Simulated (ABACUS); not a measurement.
# CaTl (Pm-3m) in ABACUS: reference runs

Reference runs on CaTl: the cell as given and a disturbed copy.

All numbers are computed with ABACUS 3.10.1; they aren't measurements. Logs are shortened: lines on timing, memory, paths and dates and some standing lists are left out, and cuts for length are marked.

## (1) Starting point

The structure is cubic, space group Pm-3m (No. 221). The conventional cell has a = 3.847 Å, b = 3.847 Å, c = 3.847 Å, α = 90.00°, β = 90.00°, γ = 90.00°. Tl (site symmetry m-3m) is surrounded by 8 Ca at 3.33 Å. Ca (site symmetry m-3m) is surrounded by 8 Tl at 3.33 Å.

## (2) Single point, PBE

INPUT reads:

```
INPUT_PARAMETERS
suffix              CaTl
calculation         scf
basis_type          pw
pseudo_dir          ./
symmetry            1
dft_functional      pbe
ecutwfc             68
pseudo_rcut         10
nspin               1
nbands              16
ks_solver           dav
smearing_method     fd
smearing_sigma      0.00367493
scf_thr             1e-08
scf_nmax            100
mixing_type         broyden
mixing_beta         0.7
cal_force           1
cal_stress          1
kpar                4
```

STRU reads:

```
ATOMIC_SPECIES
Tl 204.3800 Tl.upf
Ca 40.0780 Ca.upf

LATTICE_CONSTANT
1.8897261246

LATTICE_VECTORS
3.8470000000 0.0000000000 0.0000000000
0.0000000000 3.8470000000 0.0000000000
0.0000000000 0.0000000000 3.8470000000

ATOMIC_POSITIONS
Direct

Tl
0.0
1
0.5000000000 0.5000000000 0.5000000000 1 1 1

Ca
0.0
1
0.0000000000 0.0000000000 0.0000000000 1 1 1
```

KPT reads:

```
K_POINTS
0
Gamma
7 7 7 0 0 0
```

Potentials or basis: PseudoDojo NC SR 0.4.1 PBE standard, plane waves.

The run is started by

```bash
$ OMP_NUM_THREADS=1 mpirun -np 4 abacus > log
```

running log:

```text
ABACUS v3.10.1

               Atomic-orbital Based Ab-initio Computation at UStc

 ------------------------------------------------------------------------------------

 READING GENERAL INFORMATION
                           global_out_dir = OUT.CaTl/
                           global_in_card = INPUT
                               pseudo_dir = ./
                              orbital_dir =
                                    DSIZE = 4
                                    GSIZE = 1

 READING UNITCELL INFORMATION
                                    ntype = 2
                  lattice constant (Bohr) = 1.88973
              lattice constant (Angstrom) = 1

 READING ATOM TYPE 1
                               atom label = Tl
                      L=0, number of zeta = 1
                      L=1, number of zeta = 1
                      L=2, number of zeta = 1
             number of atom for this type = 1

 READING ATOM TYPE 2
                               atom label = Ca
                      L=0, number of zeta = 1
                      L=1, number of zeta = 1
                      L=2, number of zeta = 1
             number of atom for this type = 1

                        TOTAL ATOM NUMBER = 2
DIRECT COORDINATES
    atom                   x                   y                   z     mag                  vx                  vy                  vz
taud_Tl1            0.5000000000        0.5000000000        0.5000000000  0.0000        0.0000000000        0.0000000000        0.0000000000
taud_Ca1            0.0000000000        0.0000000000        0.0000000000  0.0000        0.0000000000        0.0000000000        0.0000000000

                          Volume (Bohr^3) = 384.205
                             Volume (A^3) = 56.9333

 Lattice vectors: (Cartesian coordinate: in unit of a_0)
               +3.847                  +0                  +0
                   +0              +3.847                  +0
                   +0                  +0              +3.847
 Reciprocal vectors: (Cartesian coordinate: in unit of 2 pi/a_0)
            +0.259943                  -0                  +0
                   -0           +0.259943                  -0
                   +0                  -0           +0.259943
 The esolver type has been set to : ksdft_pw

                PAO radial cut off (Bohr) = 10

 Read in pseudopotential file is Tl.upf
                     pseudopotential type = NC
          exchange-correlation functional = PBE
                 nonlocal core correction = 1
                        valence electrons = 13
                                     lmax = 2
                           number of zeta = 3
                     number of projectors = 6
                           L of projector = 0
                           L of projector = 0
                           L of projector = 1
                           L of projector = 1
                           L of projector = 2
                           L of projector = 2
[... 173 lines left out ...]
 Init Non-Local-Pseudopotential done.

                                     npwx = 3743

 Make real space PAO into reciprocal space.
       max mesh points in Pseudopotential = 1001
     dq(describe PAO in reciprocal space) = 0.01
                                    max q = 994

 number of pseudo atomic orbitals for Tl is 3
WARNING: norm of atomic wavefunction # 2 of atomic type Tl is 0.999997, renormalized
WARNING: norm of atomic wavefunction # 3 of atomic type Tl is 0.997511, renormalized

 number of pseudo atomic orbitals for Ca is 3
WARNING: norm of atomic wavefunction # 3 of atomic type Ca is 0.998766, renormalized

 -------------------------------------------
 SELF-CONSISTENT
 -------------------------------------------
                                 init_chg = atomic

 PW ALGORITHM --------------- ION=   1  ELEC=   1--------------------------------
 Notice: Threshold on eigenvalues was too large.
 hsover_error=0.23 > DRHO=0.0222684
 Origin diag ethr = 0.01
 New diag ethr = 9.6819e-05

 Density error is 0.024892841341
                          Error Threshold = 9.68190013321e-05
----------------------------------------------------------
     Energy           Rydberg                 eV
----------------------------------------------------------
 E_KohnSham     -199.0976345387      -2708.8622880474
 E_Harris       -199.9486870921      -2720.4414520718
 E_Fermi        0.6941339225         9.4441765216
----------------------------------------------------------
[... 51 lines left out ...]
 Density error is 5.91925738608e-09
                          Error Threshold = 4.59298163835e-10
----------------------------------------------------------
     Energy           Rydberg                 eV
----------------------------------------------------------
 E_KohnSham     -199.1052814652      -2708.9663298210
 E_KS(sigma->0) -199.1048228818      -2708.9600904733
 E_Harris       -199.1056490891      -2708.9713315999
 E_band         -9.5233253520        -129.5714886953
 E_one_elec     -49.8461674552       -678.1919008525
 E_Hartree      37.5175488007        510.4524386824
 E_xc           -53.1077590990       -722.5681317572
 E_Ewald        -133.6679865449      -1818.6462571982
 E_entropy(-TS) -0.0009171669        -0.0124786954
 E_descf        0.0000000000         0.0000000000
 E_exx          0.0000000000         0.0000000000
 E_Fermi        0.6913033909         9.4056651627
----------------------------------------------------------

 charge density convergence is achieved
 final etot is -2708.9663298 eV
 EFERMI = 9.4056651627 eV

 STATE ENERGY(eV) AND OCCUPATIONS    NSPIN == 1
 1/5 kpoint (Cartesian) = 0.0000 0.0000 0.0000 (3743 pws)
       1       -31.9259     0.00583090
       2       -12.9020     0.00583090
       3       -12.9020     0.00583090
       4       -12.9020     0.00583090
       5       -2.03912     0.00583090
       6       -2.03912     0.00583090
[... 8 lines left out ...]
      15        12.6304    5.70063e-31
      16        13.6166    1.54757e-39
[... 59 lines left out ...]
       4       -12.8992      0.0699708
       5       -2.01343      0.0699708
       6       -1.97593      0.0699708
[... 8 lines left out ...]
      15        13.2115    6.13148e-35
      16        13.4364    6.82660e-37

------------------------------------------------------------------------------------------
 TOTAL-FORCE (eV/Angstrom)
------------------------------------------------------------------------------------------
                       Tl1         0.0000000000         0.0000000000         0.0000000000
                       Ca1         0.0000000000         0.0000000000         0.0000000000
------------------------------------------------------------------------------------------

----------------------------------------------------------------
 TOTAL-STRESS (KBAR)
----------------------------------------------------------------
        11.0620869157        -0.0000000000         0.0000000000
         0.0000000000        11.0620869157        -0.0000000000
         0.0000000000         0.0000000000        11.0620869157
----------------------------------------------------------------
 TOTAL-PRESSURE: 11.062087 KBAR

 --------------------------------------------
 !FINAL_ETOT_IS -2708.9663298210425637 eV
 --------------------------------------------
```

Wall time 4.5 s (4 MPI ranks of Intel Xeon Platinum 8488C (Sapphire Rapids), shared host); peak memory 0.36 GiB.

What came out:

```yaml
Free_energy: -2708.9663 eV
Pressure: 1.1 GPa
Band_gap_on_the_k_mesh: none (metal or under the smearing width)
```

Levels at points of the mesh, in eV from the Fermi level:
| k point | band 9 | band 10 | band 11 | band 12 | band 13 | band 14 |
| --- | --- | --- | --- | --- | --- | --- |
| (0.00, 0.00, 0.00) | -11.25 | -8.23 | 1.49 | 1.49 | 3.22 | 3.22 |

Spin-orbit coupling is left out, which matters for the levels of Tl.

## (3) Single point, PBE (atoms moved at random, drawn with an rms of 0.05 Å)

INPUT is that of step 2.

STRU, as its differences from that of step 2:

```diff
@@ -18,3 +18,3 @@
 1
-0.5000000000 0.5000000000 0.5000000000 1 1 1
+0.4925510000 0.4969500000 0.5086290000 1 1 1
 
@@ -23,2 +23,2 @@
 1
-0.0000000000 0.0000000000 0.0000000000 1 1 1
+-0.0123270000 -0.0035720000 0.0147800000 1 1 1
```

KPT is that of step 2.

Potentials or basis: PseudoDojo NC SR 0.4.1 PBE standard, plane waves.

The run is started by

```bash
$ OMP_NUM_THREADS=1 mpirun -np 4 abacus > log
```

running log:

```text
ABACUS v3.10.1

               Atomic-orbital Based Ab-initio Computation at UStc

 ------------------------------------------------------------------------------------

 READING GENERAL INFORMATION
                           global_out_dir = OUT.CaTl/
                           global_in_card = INPUT
                               pseudo_dir = ./
                              orbital_dir =
                                    DSIZE = 4
                                    GSIZE = 1

 READING UNITCELL INFORMATION
                                    ntype = 2
                  lattice constant (Bohr) = 1.88973
              lattice constant (Angstrom) = 1

 READING ATOM TYPE 1
                               atom label = Tl
                      L=0, number of zeta = 1
                      L=1, number of zeta = 1
                      L=2, number of zeta = 1
             number of atom for this type = 1

 READING ATOM TYPE 2
                               atom label = Ca
                      L=0, number of zeta = 1
                      L=1, number of zeta = 1
                      L=2, number of zeta = 1
             number of atom for this type = 1

                        TOTAL ATOM NUMBER = 2
DIRECT COORDINATES
    atom                   x                   y                   z     mag                  vx                  vy                  vz
taud_Tl1            0.4925510000        0.4969500000        0.5086290000  0.0000        0.0000000000        0.0000000000        0.0000000000
taud_Ca1            0.9876730000        0.9964280000        0.0147800000  0.0000        0.0000000000        0.0000000000        0.0000000000

                          Volume (Bohr^3) = 384.205
                             Volume (A^3) = 56.9333

 Lattice vectors: (Cartesian coordinate: in unit of a_0)
               +3.847                  +0                  +0
                   +0              +3.847                  +0
                   +0                  +0              +3.847
 Reciprocal vectors: (Cartesian coordinate: in unit of 2 pi/a_0)
            +0.259943                  -0                  +0
                   -0           +0.259943                  -0
                   +0                  -0           +0.259943
 The esolver type has been set to : ksdft_pw

                PAO radial cut off (Bohr) = 10

 Read in pseudopotential file is Tl.upf
                     pseudopotential type = NC
          exchange-correlation functional = PBE
                 nonlocal core correction = 1
                        valence electrons = 13
                                     lmax = 2
                           number of zeta = 3
                     number of projectors = 6
                           L of projector = 0
                           L of projector = 0
                           L of projector = 1
                           L of projector = 1
                           L of projector = 2
                           L of projector = 2
                PAO radial cut off (Bohr) = 10

 Read in pseudopotential file is Ca.upf
                     pseudopotential type = NC
          exchange-correlation functional = PBE
                 nonlocal core correction = 1
                        valence electrons = 10
                                     lmax = 2
                           number of zeta = 3
                     number of projectors = 6
                           L of projector = 0
                           L of projector = 0
                           L of projector = 1
                           L of projector = 1
                           L of projector = 2
                           L of projector = 2
     initial pseudo atomic orbital number = 14

 SETUP THE ELECTRONS NUMBER
            electron number of element Tl = 13
      total electron number of element Tl = 13
            electron number of element Ca = 10
      total electron number of element Ca = 10
            AUTOSET number of electrons:  = 23
                           occupied bands = 12
                                   NBANDS = 16
                                   NLOCAL = 18

%%%%%%%%%%%%%%%%%%%%%%%%%%%%%%%%%%%%%%%%%%%%%%%%%%%%%%%%%%%%%%%%%%%%%%%%%%%%%%%%%%%%%%%%%%%%%%%%%%%%%%%%%%
[... 123 lines left out ...]
[... K-POINTS DIRECT COORDINATES: 43 rows ...]

 SETUP PLANE WAVES FOR WAVE FUNCTIONS
     energy cutoff for wavefunc (unit:Ry) = 68
              fft grid for wave functions = [ 40, 40, 40 ]
                    number of plane waves = 4385
                         number of sticks = 325

 PARALLEL PW FOR WAVE FUNCTIONS
     PROC   COLUMNS(POT)             PW
        1            325           4385
 --------------- sum -------------------
        1            325           4385

 SETUP NONLOCAL PSEUDOPOTENTIALS IN PLANE WAVE BASIS
 Tl non-local projectors:
 projector 1 L=0
 projector 2 L=0
 projector 3 L=1
 projector 4 L=1
 projector 5 L=2
 projector 6 L=2
 Ca non-local projectors:
 projector 1 L=0
 projector 2 L=0
 projector 3 L=1
 projector 4 L=1
 projector 5 L=2
 projector 6 L=2
      TOTAL NUMBER OF NONLOCAL PROJECTORS = 36

 Init Non-Local PseudoPotential table :
 Init Non-Local-Pseudopotential done.

                                     npwx = 3743

 Make real space PAO into reciprocal space.
       max mesh points in Pseudopotential = 1001
     dq(describe PAO in reciprocal space) = 0.01
                                    max q = 994

 number of pseudo atomic orbitals for Tl is 3
WARNING: norm of atomic wavefunction # 2 of atomic type Tl is 0.999997, renormalized
WARNING: norm of atomic wavefunction # 3 of atomic type Tl is 0.997511, renormalized

 number of pseudo atomic orbitals for Ca is 3
WARNING: norm of atomic wavefunction # 3 of atomic type Ca is 0.998766, renormalized

 -------------------------------------------
 SELF-CONSISTENT
 -------------------------------------------
                                 init_chg = atomic

 PW ALGORITHM --------------- ION=   1  ELEC=   1--------------------------------
 Notice: Threshold on eigenvalues was too large.
 hsover_error=0.23 > DRHO=0.022291
 Origin diag ethr = 0.01
 New diag ethr = 9.69176e-05

 Density error is 0.0249363608567
                          Error Threshold = 9.69175553942e-05
----------------------------------------------------------
     Energy           Rydberg                 eV
----------------------------------------------------------
 E_KohnSham     -199.0975425426      -2708.8610363774
 E_Harris       -199.9480940901      -2720.4333838655
 E_Fermi        0.6941167788         9.4439432686
----------------------------------------------------------
[... 63 lines left out ...]
 Density error is 8.46233138538e-10
                          Error Threshold = 4.5373779041e-11
----------------------------------------------------------
     Energy           Rydberg                 eV
----------------------------------------------------------
 E_KohnSham     -199.1052060464      -2708.9653036950
 E_KS(sigma->0) -199.1047478004      -2708.9590689390
 E_Harris       -199.1052501034      -2708.9659031208
 E_band         -9.5239211127        -129.5795944351
 E_one_elec     -49.8550036293       -678.3121231698
 E_Hartree      37.5219571391        510.5124172034
 E_xc           -53.1078934697       -722.5699599655
 E_Ewald        -133.6633495945      -1818.5831682512
 E_entropy(-TS) -0.0009164919        -0.0124695120
 E_descf        0.0000000000         0.0000000000
 E_exx          0.0000000000         0.0000000000
 E_Fermi        0.6912913699         9.4055016094
----------------------------------------------------------

 charge density convergence is achieved
 final etot is -2708.9653037 eV
 EFERMI = 9.4055016094 eV

 STATE ENERGY(eV) AND OCCUPATIONS    NSPIN == 1
 1/43 kpoint (Cartesian) = 0.0000 0.0000 0.0000 (3743 pws)
       1       -31.9261     0.00583090
       2       -12.9022     0.00583090
       3       -12.9022     0.00583090
       4       -12.9021     0.00583090
       5       -2.03969     0.00583090
       6       -2.03963     0.00583090
[... 8 lines left out ...]
      15        12.6347    5.21037e-31
      16        13.6162    1.55579e-39
[... 76 lines left out ...]
       3       -12.9184      0.0116618
       4       -12.8994      0.0116618
       5       -2.01396      0.0116618
       6       -1.97649      0.0116618
[... 8 lines left out ...]
      15        13.2098    1.05361e-35
      16        13.4381    1.09632e-37

[... levels at 37 further k points ...]

------------------------------------------------------------------------------------------
 TOTAL-FORCE (eV/Angstrom)
------------------------------------------------------------------------------------------
                       Tl1        -0.0422401229        -0.0045986909         0.0531585224
                       Ca1         0.0422401229         0.0045986909        -0.0531585224
------------------------------------------------------------------------------------------

----------------------------------------------------------------
 TOTAL-STRESS (KBAR)
----------------------------------------------------------------
        11.2078636721         0.0075665037        -0.0894421558
         0.0075665037        11.2576686320        -0.0095807150
        -0.0894421558        -0.0095807150        11.1777386863
----------------------------------------------------------------
 TOTAL-PRESSURE: 11.214424 KBAR

 --------------------------------------------
 !FINAL_ETOT_IS -2708.9653036949575835 eV
 --------------------------------------------
```

Wall time 34 s (4 MPI ranks of Intel Xeon Platinum 8488C (Sapphire Rapids), shared host); peak memory 0.52 GiB.

Results:

```
Free energy            : -2708.9653 eV
Pressure               : 1.1 GPa
Largest force          : 0.068 eV/Å
Band gap on the k mesh : none (metal or under the smearing width)
```

Forces on the atoms (eV/Å):
```
Tl  -0.042 -0.005  0.053
Ca   0.042  0.005 -0.053
```
